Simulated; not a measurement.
Crystal: CuS.

```
Cu S
1.0
     0.00000    2.43990    2.43990
     2.43990    0.00000    2.43990
     2.43990    2.43990    0.00000
Cu S
1 1
Direct
  0.00000 0.00000 0.00000
  0.50000 0.50000 0.50000
```

Measurements of this composition are mostly on another form, of space group No. 194.

* Program: an electronic-structure code
* Task: relaxation of cell and atoms
* Functional: BLYP
* Potentials or basis: built-in PAW
* Cutoff: 420 eV (not typed: the program's choice for these potentials)
* k mesh: 9 × 9 × 9
* Occupations: fermi-dirac, width 0.05 eV
* Spin: no spin polarisation

At the start: volume 14.53 Å³/atom.

How do energy, volume and symmetry change on relaxing?

It ends after 7 steps and the volume is 15.75 Å³/atom (+8.5 %); space group Fm-3m (No. 225, to 0.05 Å).

Step by step:
| step | energy change (eV) | largest force (eV/Å) | volume (Å³) |
| --- | --- | --- | --- |
| 1 | 0.0000 | 0.0000 | 29.05 |
| 2 | -0.0478 | 0.0000 | 30.38 |
| 3 | -0.0588 | 0.0000 | 31.35 |
| 4 | -0.0589 | 0.0000 | 31.49 |
| 5 | -0.0596 | 0.0000 | 31.49 |
| 6 | -0.0596 | 0.0000 | 31.51 |
| 7 | -0.0597 | 0.0000 | 31.51 |

Final structure:
```
Cu S
1.0
     0.00000    2.50691    2.50691
     2.50691    0.00000    2.50691
     2.50691    2.50691    0.00000
Cu S
1 1
Direct
  0.00000 0.00000 0.00000
  0.50000 0.50000 0.50000
```

Caveat: the plane-wave basis is chosen anew once the cell has moved, so the energies of steps on either side of that aren't comparable; the run has no spin polarisation; the PAW data sets come from PBE, with cores solved anew for the run's functional, which leaves a small shift of forces and pressure.

Cost: the BLYP cell relaxation behind this (2 atoms in its input) took 5.2 s of wall time on 2 threads of Arm Neoverse V2, with a peak memory of 0.29 GiB. Launch command: `dft run input.yaml --threads 2 --pin off --max-ram 5632MiB --backend cpu --events-out ev --progress --plain --runs-dir out`. The host was shared, and the program was a development build.
